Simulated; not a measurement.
How much do the gradients of Rb₂LiGaF₆ depend on the method?

Cell: a computed structure from the Materials Project (it need not be an observed phase), atoms as given.

```cif
data_Rb2LiGaF6
_symmetry_space_group_name_H-M 'R-3m:H'
_symmetry_Int_Tables_number 166
_cell_length_a 5.9668
_cell_length_b 5.9668
_cell_length_c 29.0364
_cell_angle_alpha 90.000
_cell_angle_beta 90.000
_cell_angle_gamma 120.000
loop_
_atom_site_label
_atom_site_type_symbol
_atom_site_symmetry_multiplicity
_atom_site_Wyckoff_symbol
_atom_site_fract_x
_atom_site_fract_y
_atom_site_fract_z
Rb1 Rb 6 c 0.0000 0.0000 0.7171
Rb3 Rb 6 c 0.0000 0.0000 0.8724
Li Li 6 c 0.0000 0.0000 0.4041
Ga7 Ga 3 b 0.0000 0.0000 0.5000
Ga8 Ga 3 a 0.0000 0.0000 0.0000
F9 F 18 h 0.3562 0.1781 0.3713
F15 F 18 h 0.1473 0.2946 0.4594
```

One atom of each set is listed; the run and its k-mesh use a cell of 20 atoms with edges of 10.27, 10.27, 10.27 Å.

First run. The numbers come from a DFT calculation (PBE, plane waves and PAW, scalar-relativistic, 420 eV cutoff, Γ-centred 5×5×5 k-points, Fermi–Dirac smearing 0.02 eV).

```
site  V_zz (10²¹ V/m²)     η
 Rb1              0.86  0.00
 Rb3              0.62  0.00
  Li             0.038  0.00
 Ga7             -1.88  0.00
 Ga8              0.74  0.00
  F9             10.14  0.01
 F15              8.36  0.20
```

Second run. The same atoms and settings, except that the functional is r2SCAN and the cutoff is 500 eV.

Question: What does the second run give?

Answer: 

```tsv
site	V_zz	η	change of V_zz
Rb1	0.84	0.00	-0.02
Rb3	0.63	0.00	+0.01
Li	0.045	0.00	+0.01
Ga7	-1.83	0.00	+0.05
Ga8	0.73	0.00	-0.01
F9	9.96	0.01	-0.18
F15	8.19	0.21	-0.17
```

The largest change of V_zz is on F9, from 10.14 to 9.96. In per cent, |V_zz| changes by -2 to +3 on Rb, -3 to -2 on Ga, -2 on F (all sites that start above 0.5).

Without spin–orbit coupling (the program notes it for Rb) the gradients can shift by some per cent, and by up to a factor of two, as the program warns.
For the second run: The largest force is 0.4 eV/Å, so the atoms aren't at the calculated equilibrium and relaxing them would move these values.

Timing: of two timed runs behind this (inputs of 20 atoms), the shorter took 53 s of wall time and the longer 1.8 min, on one thread of Arm Neoverse V1. Launch command: `dft run input.yaml --threads 1 --pin off --max-ram 2560MiB --backend cpu --events-out ev --progress --plain --runs-dir out`. The hosts were shared, and the program was a development build.
